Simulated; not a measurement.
## KCdN3O6, space group R3: a single point, step by step

Program: the program's Python interface.

The cells in order, each with its output:

**Cell 1**
```python
import warnings

import dft as az
import numpy as np
```

**Cell 2**
```python
warnings.simplefilter("ignore", az.DeckWarning)
```

**Cell 3**
```python
structure = (
    az.Lattice.of((3.79435, 2.190669, 3.042833), (-3.79435, 2.190669, 3.042833), (0.0, -4.381338, 3.042833))
    .atom("K", (0.6396, 0.6396, 0.6396))
    .atom("Cd", (0.1096, 0.1096, 0.1096))
    .atom("N", (0.1245, 0.1746, 0.5631))
    .atom("N", (0.5631, 0.1245, 0.1746))
    .atom("N", (0.1746, 0.5631, 0.1245))
    .atom("O", (0.9275, 0.1642, 0.6814))
    .atom("O", (0.6814, 0.9275, 0.1642))
    .atom("O", (0.1642, 0.6814, 0.9275))
    .atom("O", (0.3232, 0.1658, 0.6846))
    .atom("O", (0.6846, 0.3232, 0.1658))
    .atom("O", (0.1658, 0.6846, 0.3232))
)
```

**Cell 4**
```python
structure.resolved().tree()["lattice"]
```
Output:
```text
((3.79435, 2.190669, 3.042833), (-3.79435, 2.190669, 3.042833), (0.0, -4.381338, 3.042833))
```

**Cell 5**
```python
# functional, basis and sampling
setup = (
    structure.calculation()
    .mixing("msr1", ndim=8, beta=0.4)
    .functional("pbesol", dispersion="d4")
    .kpoints(mesh=(2, 2, 2), center="gamma")
    .basis(20 * az.Ha)
    .occupations("Gaussian", width=50 * az.meV)
    .scf(extra_bands=16)
    .stress()
    .electric_field_gradient()
    .band_table()
)
outcome = setup.run(threads=1)
summary = outcome.report
```
Output:
```text
RunWarning: dispersion: an atom stands within reach of a switch of its C6 between two reference coordination numbers of its element: through that C6 alone, e_disp changes by 0.025 eV or more while [...]
```

**Cell 6**
```python
summary["n_kpoints"], summary["n_symmetry_ops"], summary["n_pw"]
```
Output:
```text
(4, 3, 4379)
```

**Cell 7**
```python
summary["n_iterations"], summary["closed_by"]
```
Output:
```text
(8, 'deck_thresholds')
```

**Cell 8**
```python
print(f"free energy      {summary['free_energy_ev']:.5f} eV")
print(f"per atom         {summary['free_energy_ev'] / len(outcome.lattice.sites):.5f} eV")
print(f"SCF iterations   {summary['n_iterations']}  (converged: {summary['converged']})")

# pressure is a third of the trace
stress = np.array(summary["stress_gpa"])
print(f"pressure {np.trace(stress) / 3:.3f} GPa")
print("stress tensor, GPa, positive in compression")
np.round(stress, 3) + 0.0
```
Output:
```text
free energy      -14193.97676 eV
per atom         -1290.36152 eV
SCF iterations   8  (converged: True)
pressure 0.977 GPa
stress tensor, GPa, positive in compression
array([[1.455, 0.   , 0.   ],
       [0.   , 1.455, 0.   ],
       [0.   , 0.   , 0.021]])
```

**Cell 9**
```python
used = summary["setup"]
print("cutoffs (eV):", used["ecut_ev"], used["ecutrho_ev"], " FFT grid:", used["fft_dense"])
print("cell volume {:.3f} A^3, {} symmetry operations".format(used["cell_volume_ang3"], used["n_sym_ops"]))
```
Output:
```text
cutoffs (eV): 544.22772491976 2176.91089967904  FFT grid: [45, 45, 45]
cell volume 151.755 A^3, 3 symmetry operations
```

**Cell 10**
```python
for row in summary["efg"]:
    print({k: round(v, 4) if isinstance(v, float) else v for k, v in row.items() if not isinstance(v, (list, dict))})
```
Output:
```text
{'site': 1, 'element': 'K', 'v_zz_1e21_v_m2': 0.0566, 'eta': 0.0, 'by_run_symmetry': 'allowed', 'electrostatic_potential_v': -2064.0175}
{'site': 2, 'element': 'Cd', 'v_zz_1e21_v_m2': -1.7832, 'eta': 0.0, 'by_run_symmetry': 'allowed', 'electrostatic_potential_v': -7701.5929}
{'site': 3, 'element': 'N', 'v_zz_1e21_v_m2': -10.3232, 'eta': 0.2592, 'by_run_symmetry': 'allowed', 'electrostatic_potential_v': -506.6516}
{'site': 4, 'element': 'N', 'v_zz_1e21_v_m2': -10.3232, 'eta': 0.2592, 'by_run_symmetry': 'allowed', 'electrostatic_potential_v': -506.6516}
{'site': 5, 'element': 'N', 'v_zz_1e21_v_m2': -10.3232, 'eta': 0.2592, 'by_run_symmetry': 'allowed', 'electrostatic_potential_v': -506.6516}
{'site': 6, 'element': 'O', 'v_zz_1e21_v_m2': -16.9704, 'eta': 0.6456, 'by_run_symmetry': 'allowed', 'electrostatic_potential_v': -617.8689}
{'site': 7, 'element': 'O', 'v_zz_1e21_v_m2': -16.9704, 'eta': 0.6456, 'by_run_symmetry': 'allowed', 'electrostatic_potential_v': -617.8689}
{'site': 8, 'element': 'O', 'v_zz_1e21_v_m2': -16.9704, 'eta': 0.6456, 'by_run_symmetry': 'allowed', 'electrostatic_potential_v': -617.8689}
{'site': 9, 'element': 'O', 'v_zz_1e21_v_m2': -17.4282, 'eta': 0.6136, 'by_run_symmetry': 'allowed', 'electrostatic_potential_v': -617.96}
{'site': 10, 'element': 'O', 'v_zz_1e21_v_m2': -17.4282, 'eta': 0.6136, 'by_run_symmetry': 'allowed', 'electrostatic_potential_v': -617.96}
{'site': 11, 'element': 'O', 'v_zz_1e21_v_m2': -17.4282, 'eta': 0.6136, 'by_run_symmetry': 'allowed', 'electrostatic_potential_v': -617.96}
```

**Cell 11**
```python
edges = summary.get("band_edges_ev")
if edges:
    print(f"band edges on the mesh: {edges[0]:.3f} and {edges[1]:.3f} eV, gap {edges[1] - edges[0]:.3f} eV")
else:
    print("no band edges reported (a metal, or a gap too narrow for this smearing); Fermi level", round(summary["fermi_energy_ev"], 3), "eV")
```
Output:
```text
band edges on the mesh: 4.555 and 6.806 eV, gap 2.251 eV
```

What to keep in mind:
- These settings explore the input space; cutoff and mesh may be short of convergence.
- Semilocal gaps usually lie well under measured ones.
- Energy and stress may still move on a finer k-point mesh.
- The structure is a deposited one; some such entries were measured under pressure or heat, so a shift against it needn't be the functional's error alone.
- Gaps and levels are Kohn-Sham values on a finite set of k-points, without spin-orbit coupling.
- Warnings are shown shortened and without file and line.
- The script silences the warnings on its input, which a real study should read.
- The whole script took 4.5 s on 1 thread of Arm Neoverse V2 (shared host), peak memory 0.54 GiB.

(Lines on the test bed's own set-up are left out of the output.)
